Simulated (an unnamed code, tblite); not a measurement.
# PbF4 with GFN2-xTB from a Python script

These are simulated results from tblite 0.8.0, not measurements. The cell began as a measured structure and was relaxed with r2SCAN+rVV10 in plane waves (unnamed code). All runs are without spin polarisation.

The symmetry is I4/mmm (No. 139, tetragonal); a = 4.276 Å, c = 7.719 Å in the conventional setting, 14.11 Å³ an atom. Pb is surrounded by 6 F at 1.97–2.14 Å; F is surrounded by 1 Pb at 1.97 Å; F is surrounded by 2 Pb at 2.14 Å.

tblite solves periodic systems at the zone centre alone, so the script builds a cluster of 2×2×2 conventional cells (80 atoms), which folds in a coarse mesh of k points.

Input script:

```python
import json
from ase import Atoms
from ase.build import make_supercell
from ase.units import Bohr, GPa, Hartree
from tblite.interface import Calculator

atoms = Atoms(['Pb', 'F', 'F', 'F', 'F'],
              cell=[[-2.13804454, 2.13804454, 3.85962722], [2.13804454, -2.13804454, 3.85962722], [2.13804454, 2.13804454, -3.85962722]],
              scaled_positions=[[0.0, 0.0, 0.0], [0.255468549, 0.255468549, 0.0], [0.744531451, 0.744531451, 0.0], [0.5, 0.0, 0.5], [0.0, 0.5, 0.5]],
              pbc=True)
cluster = make_supercell(atoms, [[0, 2, 2], [2, 0, 2], [2, 2, 0]])
calc = Calculator('GFN2-xTB', cluster.numbers, cluster.positions / Bohr, lattice=cluster.cell[:] / Bohr, periodic=cluster.pbc)
calc.set('temperature', 0.02 / Hartree)
calc.set('max-iter', 150)
res = calc.singlepoint()
levels = res.get('orbital-energies') * Hartree
nv = round(res.get('orbital-occupations').sum() / 2)
cells = len(cluster) // len(atoms)
out = {'energy_per_cell': res.get('energy') * Hartree / cells, 'homo': levels[nv - 1], 'lumo': levels[nv],
       'stress': (-res.get('virial') * Hartree / cluster.get_volume() / GPa).tolist(), 'charges': res.get('charges')[:len(atoms)].tolist(), 'electrons': 2 * nv / cells}
json.dump(out, open('results.json', 'w'))
for key, value in out.items():
    print(key, value)
```

Command: `python run.py`.

The log:

```
------------------------------------------------------------
  cycle        total energy    energy error   density error
------------------------------------------------------------
      1     -334.7185584853  -3.3482580E+02   2.4355489E-01
      2     -337.9820336582  -3.2634752E+00   1.1803348E-01
      3     -338.0133422134  -3.1308555E-02   6.4779968E-02
      4     -338.0173839530  -4.0417397E-03   1.2573205E-02
      5     -338.0179090986  -5.2514560E-04   4.8564848E-03
      6     -338.0181485792  -2.3948059E-04   1.8671363E-03
      7     -338.0170586619   1.0899173E-03   2.2625138E-03
      8     -338.0181918958  -1.1332339E-03   1.2743731E-04
      9     -338.0181916890   2.0675151E-07   1.1510567E-04
     10     -338.0181926435  -9.5450383E-07   6.3440374E-05
     11     -338.0181926718  -2.8274371E-08   4.6855584E-06
------------------------------------------------------------

energy_per_cell -574.8714702532084
homo -15.250288596330844
lumo -14.111872819409456
stress [[9.282280966193, 3.59080203792017e-06, 3.151768383410287e-06], [3.59080203790941e-06, 9.282280966192932, 3.151768371570491e-06], [3.151768383394065e-06, 3.1517683715714226e-06, 11.025581607122223]]
charges [0.7185881203012159, -0.15940342696748533, -0.15940026878634583, -0.1998991267742274, -0.1998991267743182]
electrons 32.0
```

The cycle table is in hartree for the whole cluster, and the lines after it are in eV (the energy for one cell). The printed stress is in GPa and positive in compression, and the pressure is its mean diagonal.

GFN2-xTB gives a gap of 1.14 eV. On the same cell, plane-wave PBE (unnamed code, 8×8×8 k points and the special points) gives a gap of 2.15 eV and r2SCAN a gap of 2.70 eV; on shared hosts these took about 8.5 and 19 core-seconds on the 5-atom cell. Spin-orbit coupling, left out in all these runs, can cut or reorder the gap by tenths of an eV, up to about 1 eV with Pb or Bi. xTB was fitted to molecules, so gaps, charges and pressures of solids can be far off, and the gap also depends on the size of the cluster.

The same script was run on cells scaled at fixed shape and fractional coordinates:

```
volume (Å³/atom)  energy (meV/atom)  pressure (GPa, positive in compression)  gap (eV)
           12.42              151.3                                    19.69      1.72
           13.27               62.8                                    14.06      1.39
           14.11                0.0                                     9.86      1.14
           14.96              -43.4                                     6.66      0.94
           15.81              -72.0                                     4.27      0.79
```

The minimum lies beyond the largest of these volumes.

xTB was fitted mostly to molecules, and a small cluster samples few k points, so gaps, pressures and kinks along a curve can be far from a solid's.

Spin-orbit coupling is left out, which matters wherever the heavy atoms make up the band edges.
